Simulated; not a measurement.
Set up this calculation, as the native input.

```
Task                : single point
Functional          : PBE
Potentials or basis : built-in PAW
Cutoff              : 420 eV (not typed: the program's choice for these potentials)
k mesh              : 10 × 10 × 10
Occupations         : gaussian, width 0.019 eV
Spin                : no spin polarisation
```

GaAs:

```
CELL_PARAMETERS angstrom
-2.47805 2.63170 1.48483
2.47805 -2.63170 1.48483
2.47805 2.63170 -1.48483
ATOMIC_POSITIONS crystal
As 0.95242 0.95242 0.00000
Ga 0.60206 0.10206 0.50000
```

Measurements of this composition are mostly on another form, of space group No. 216.

One way to write it, as run:

input.yaml

```yaml
crystal:
  lattice:
    - [-2.47805, 2.631704, 1.484833]
    - [2.47805, -2.631704, 1.484833]
    - [2.47805, 2.631704, -1.484833]
  atoms:
    - { symbol: As, position: [0.952416, 0.952416, 0.0] }
    - { symbol: Ga, position: [0.602063, 0.102063, 0.5] }
hamiltonian:
  xc: pbe
  pseudopotentials: { kind: paw }
kpoints:
  mp_grid: { grid: [10, 10, 10] }
scf:
  occupations: { method: gaussian, width: 0.019 }
output:
  forces: true
  stress: true
  eigenvalues: true
```

Potentials or basis: built-in PAW.

Run with:

```sh
$ dft run input.yaml --threads 2 --pin off --max-ram 5632MiB --backend cpu --events-out ev --progress --plain --runs-dir out
```

Results of the run:

The pressure is -0.1 GPa, the largest force is 0.007 eV/Å and the band gap on the k mesh is none (metal or under the smearing width).

Wall time 2.9 s on 2 threads of Intel(R) Xeon(R) 6975P-C (Granite Rapids), on a shared host, peak memory 0.48 GiB.
